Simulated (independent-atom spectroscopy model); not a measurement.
**Ion backscattering of TbAs**

Material: TbAs, density 7.851 g/cm³ (from a cell in the Crystallography Open Database). Calculated for a thin film: kinematic factor at the mean atomic weight, Rutherford cross section in the laboratory frame with L'Ecuyer screening, area = atoms × cross section. Energy loss, isotope splitting and nuclear resonances are left out, resolution is ideal, and atoms about as light as the ion give no peak.

Conditions: 2 MeV ⁴He ions, scattering angle 160°.

| energy (keV) | assignment | relative intensity | kinematic factor | cross section (b/sr) |
| --- | --- | --- | --- | --- |
| 1625 | As | 25.9 | 0.8126 | 1.48 |
| 1814 | Tb | 100.0 | 0.9069 | 5.74 |

Task: How do the shares of the listed intensity compare with the atomic fractions?

Result: Tb: 79.4 % of the intensity, 50.0 % of the atoms; As: 20.6 % of the intensity, 50.0 % of the atoms. The Rutherford cross section grows roughly as Z².
